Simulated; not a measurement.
# Relaxation: K₄HgP₂

The input file (plane waves):

```yaml
crystal:
  lattice:
    - [2.876161, 4.981657, 0.0]
    - [-2.876161, 4.981657, 0.0]
    - [0.0, -3.321101, 9.12128]
  atoms:
    - { symbol: K, position: [0.3891, 0.3891, 0.1673] }
    - { symbol: K, position: [0.6109, 0.6109, 0.8327] }
    - { symbol: Hg, position: [0.0, 0.0, 0.0] }
    - { symbol: P, position: [0.0883, 0.0883, 0.2649] }
    - { symbol: P, position: [0.9117, 0.9117, 0.7351] }
    - { symbol: K, position: [0.208, 0.208, 0.624] }
    - { symbol: K, position: [0.792, 0.792, 0.376] }
  symmetry: { tolerance: 0.0003 }
kpoints:
  mp_grid: { grid: [6, 6, 6], shift: [0, 0, 0] }
magnetization:
  spin_polarized: false
scf:
  occupations: { method: fermi_dirac }
  lower_state_search: "off"
hamiltonian:
  pseudopotentials: { kind: paw }
  xc: pbe
basis:
  ecutwfc: 420
  fft_grid_basis: typed
relax:
  max_steps: 80
  cell: { p_target: 20.0 }
output:
  forces: true
  stress: true
  eigenvalues: true
  bader: true
  populations: true
  elf: true
  write_potential: true
  volumetric_format: npy
  dos:
    e_range: [-12, 8]
    de: 0.05
    projected: { site_lists: { Hg: [Hg], K: [K], P: [P] } }
  write_density: true
checkpoint:
  read: saved_state
```

Run with:

```bash
dft run input.yaml --threads 2 --pin off --max-ram 2560MiB --backend cpu --events-out ev --progress --plain --runs-dir out
```

Origin of the cell: a database entry, scaled a little.

The smearing width isn't typed, so it takes its default of 0.1 eV.

The saved state is a converged single point of the same cell.

Steps («new basis» is an SCF on plane waves selected anew at the same cell):

| step | ΔH (meV/atom) | max force component (eV/Å) | P (GPa) | volume (Å³) | SCF iterations | step was |
| --- | --- | --- | --- | --- | --- | --- |
| 1 | 0.0 | 0.058 | -0.31 | 261.38 | 5 | accepted |
| 2 | -600.4 | 0.613 | 3.26 | 225.64 | 7 | accepted |
| 3 | -1008.1 | 0.672 | 8.86 | 194.74 | 7 | accepted |
| 4 | -1195.3 | 0.214 | 17.42 | 168.44 | 7 | accepted |
| 5 | -1205.1 | 0.052 | 20.52 | 161.40 | 6 | accepted |
| 6 | -1207.7 | 0.061 | 20.10 | 161.84 | 6 | accepted |
| 7 | -1220.2 | 0.214 | 19.58 | 160.98 | 7 | accepted |
| 8 | -1237.3 | 0.306 | 19.43 | 158.82 | 7 | accepted |
| 9 | -1259.9 | 0.373 | 19.26 | 156.22 | 7 | accepted |
| 10 | -1288.2 | 0.487 | 19.14 | 153.43 | 7 | accepted |
| 11 | -1319.6 | 0.521 | 18.82 | 151.02 | 7 | accepted |
| 12 | -1344.6 | 0.342 | 18.62 | 148.95 | 7 | accepted |
| 13 | -1354.6 | 0.208 | 21.16 | 144.25 | 7 | accepted |
| 14 | -1358.4 | 0.043 | 20.04 | 145.39 | 7 | accepted |
| 15 | -1358.5 | 0.016 | 20.02 | 145.60 | 7 | accepted |
| 16 | -1358.5 | 0.001 | 20.00 | 145.60 | 6 | accepted |
| 17 | -1357.9 | 0.001 | 19.99 | 145.60 | 6 | new basis |

The starting structure.

Space group R-3m (No. 166); the run's cell has a = 5.752 Å, b = 5.752 Å, c = 9.707 Å, α = 107.24°, β = 107.24°, γ = 60.00°. Shortest distances: Hg–P 2.42 Å, K–P 3.28 Å.

After:

Space group R-3m (No. 166); the run's cell has a = 5.066 Å, b = 5.066 Å, c = 7.174 Å, α = 110.68°, β = 110.68°, γ = 60.00°. Shortest distances: Hg–P 2.32 Å, K–P 2.78 Å, K–K 2.80 Å, Hg–K 3.27 Å, P–P 3.50 Å.

```xyz
7
Lattice="2.5332 4.3875 0.0000 -2.5332 4.3875 0.0000 0.0000 -2.9250 6.5501" Properties=species:S:1:pos:R:3 pbc="T T T"
K     0.0000    2.9250    1.8764
K     0.0000    2.9250    4.6737
Hg    0.0000    0.0000    0.0000
P     0.0000    0.0000    2.3173
P     0.0000    5.8501    4.2328
K     0.0000    0.0000    5.0969
K     0.0000    5.8501    1.4532
```

```
Enthalpy lowered by     : 1357.9 meV/atom
Volume change           : -44.30 %
Final pressure          : 19.99 GPa
Relaxation steps listed : 17
```

Caveats: no spin-orbit coupling, though heavy elements are present; the relaxation held the start's symmetry, so the end may be a saddle point.

Time: 3.6 min on 2 threads of Arm Neoverse V1 (shared host), peak memory 0.67 GiB, from a saved density.
